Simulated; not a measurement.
Cell and atoms are relaxed with the symmetry kept. Start:

```cif
data_structure
_symmetry_space_group_name_H-M 'Pnma'
_symmetry_Int_Tables_number 62
_cell_length_a 9.9535
_cell_length_b 3.3152
_cell_length_c 11.6440
_cell_angle_alpha 90.000
_cell_angle_beta 90.000
_cell_angle_gamma 90.000
_cell_volume 384.22
loop_
_atom_site_label
_atom_site_type_symbol
_atom_site_symmetry_multiplicity
_atom_site_Wyckoff_symbol
_atom_site_fract_x
_atom_site_fract_y
_atom_site_fract_z
_atom_site_occupancy
Sr1 Sr 4 c 0.75609 0.25000 0.34777 1
In1 In 4 c 0.41855 0.25000 0.89385 1
In2 In 4 c 0.43089 0.25000 0.38861 1
O1 O 4 c 0.20619 0.25000 0.83210 1
O2 O 4 c 0.12117 0.25000 0.52207 1
O3 O 4 c 0.52392 0.25000 0.21729 1
O4 O 4 c 0.41829 0.25000 0.57426 1
```

The calculation used DFT PBE, scalar-relativistic, plane waves, PAW.

Plane waves to 420 eV, a k mesh through Γ of 4×8×4 on the computed 28-atom cell and Gaussian smearing (0.02 eV); no spin polarisation.

Problem. What does it relax to?

Solution. The volume goes up by 0.03 Å³/atom to 13.75 Å³/atom, and the energy changes by under 0.1 meV/atom. Final structure:
```
Sr In O
1.0
     9.96305    0.00000    0.00000
     0.00000    3.31793    0.00000
     0.00000    0.00000   11.65059
Sr In O
4 8 16
Cartesian
  7.5327 0.8295 4.0517
  2.4304 2.4885 7.5989
  2.5511 0.8295 1.7736
  7.4119 2.4885 9.8770
  4.1702 0.8295 10.4142
  5.7928 2.4885 1.2363
  9.1517 0.8295 7.0616
  0.8113 2.4885 4.5890
  4.2924 0.8295 4.5274
  5.6707 2.4885 7.1232
  9.2739 0.8295 1.2979
  0.6891 2.4885 10.3527
  2.0551 0.8295 9.6947
  7.9080 2.4885 1.9559
  7.0366 0.8295 7.7812
  2.9265 2.4885 3.8694
  1.2060 0.8295 6.0823
  8.7570 2.4885 5.5683
  6.1876 0.8295 11.3936
  3.7755 2.4885 0.2570
  5.2203 0.8295 2.5310
  4.7428 2.4885 9.1196
  0.2387 0.8295 3.2943
  9.7243 2.4885 8.3563
  4.1683 0.8295 6.6907
  5.7948 2.4885 4.9599
  9.1498 0.8295 10.7852
  0.8133 2.4885 0.8654
```

Course of the relaxation (steps run on the plane waves of an earlier cell, and the basis is chosen afresh near the end, so energy and pressure can step there; trial steps that raised the energy were taken back; energies are free energies):

| step | E − E_final (meV/atom) | largest force component (eV/Å) | P (GPa) | V (Å³/atom) |
| --- | --- | --- | --- | --- |
| 1 | 0.0 | 0.014 | 0.32 | 13.72 |
| 2 | 0.2 | 0.024 | -0.17 | 13.78 |
| 3 | 0.1 | 0.004 | 0.00 | 13.75 |
| 4 | 0.0 | 0.004 | 0.01 | 13.75 |

Cost: 1 run of about 19 core-minutes, on Arm Neoverse V1 (shared hosts).